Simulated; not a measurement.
A 12-atom cell of ZrO2 started from a crystallographic database, relaxed with r2SCAN. It is monoclinic, P2_1/c (No. 14); a = 5.154 Å, b = 5.226 Å, c = 5.331 Å, β = 99.4° in the conventional setting, 11.80 Å³ an atom. Zr is surrounded by 7 O at 2.05–2.27 Å; O is surrounded by 4 Zr at 2.15–2.27 Å; O is surrounded by 3 Zr at 2.05–2.16 Å.

The questions ask for values computed with an electronic-structure code on this geometry. Calculated for a static, non-magnetic cell.

Task: What gap does PBE give, and where are the band edges?

Result: The PBE gap is indirect, 3.66 eV (Γ to Y₂), below the direct gap of 3.73 eV at k = (-1/2, 0, 1/6).

Task: What does r2SCAN give for the gap (6×6×6 mesh)?

Result: The r2SCAN gap is indirect, 4.15 eV (Γ to Y₂), below the direct gap of 4.22 eV at k = (-1/2, 0, 1/6). The gap differs by +0.49 eV from PBE's.

Task: How does the gap change from PBE to DDH-PBE0 (4×4×4)?

Result: With DDH-PBE0 the valence top lies at Γ and the conduction bottom at Y₂, 5.41 eV higher; the smallest vertical gap, at k = (-1/2, 0, 1/6), is 5.48 eV. The share of exact exchange is 0.191. The gap differs by +1.75 eV from PBE's.

Task: Roughly how does the cost of the PBE0 run (4×4×4) compare with r2SCAN's (6×6×6)?

Result: About 8 times as much (28 core-minutes against 3 core-minutes, on 4 threads of Arm Neoverse N1, with other jobs on the host).

Task: What are ε∞ and the Born charges with PBE?

Result: The electronic dielectric tensor ε∞ is a tensor with principal values 4.93, 5.40, 5.41. Born charges, averaged over directions: Zr +5.33, O -2.70 to -2.63 e.

Coordinates of k points refer to the reciprocal vectors of the primitive cell of the runs.

The meshes of the hybrids are coarse, so their gaps aren't converged to the digits shown.
